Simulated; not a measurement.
# VRu under changes of volume

One of the cells (13.365 Å³/atom); the others are scaled copies at fixed shape and fractional positions:

```
Ru V
1.0
     2.99000    0.00000    0.00000
     0.00000    2.99000    0.00000
     0.00000    0.00000    2.99000
Ru V
1 1
Direct
  0.00000 0.00000 0.00000
  0.50000 0.50000 0.50000
```

- Program: an electronic-structure code
- Functional: PBEsol
- Potentials or basis: all-electron LAPW, scalar-relativistic
- Cutoff: 301 eV (chosen from the basis error)
- Basis error allowed: 0.0005 eV/atom
- k mesh: 9 × 9 × 9
- Occupations: fermi-dirac, width 0.05 eV
- Spin: collinear spin, ferromagnetic start
- Starting moments: [1.0, 2.0] μB

```tsv
volume (Å³/atom)	energy over the lowest point (meV/atom)	pressure (GPa)	moment (μB per cell)
12.564	21.20	12.9	0.00
12.831	?	?	?
13.098	0.00	0.4	0.29
13.365	3.57	-4.7	0.41
13.633	15.31	-9.3	0.50
13.900	34.23	-13.4	0.59
14.167	59.55	-17.1	0.65
```

**Question.** What does the run at 12.831 Å³/atom give?

**Answer.** Energy over the lowest point 5.44 meV/atom; pressure 6.3 GPa; moment 0.16 μB per cell.

Worked out: A Birch-Murnaghan fit of order 3 (a polynomial in V^(-2/3)) to the other rows has its minimum at 13.12 Å³/atom with B0 = V·E''(V) = 265 GPa and B' = 4.7. It gives 5.50 meV/atom at 12.831 Å³/atom, against the run's 5.44, and -dE/dV = 6.2 GPa, against 6.3. A parabola through the other rows of the moment, of slope 0.541 μB per Å³/atom there, gives 0.15 μB, against the run's 0.16.

Energies are extrapolated to zero smearing.

Caveats: the starting moments weren't kept (some runs).

The runs don't all hold the same shells in valence.

Time and hardware: 7 timed runs behind this (PBEsol single point; inputs of 2 atoms) took 16 s to 1.7 min of wall time each (median 19 s), on 2 threads of Arm Neoverse V1. Launch command: `dft run input.yaml --threads 2 --pin off --max-ram 6144MiB --backend cpu --events-out ev --progress --plain --runs-dir out`. The hosts were shared with other jobs. The program was a development build.
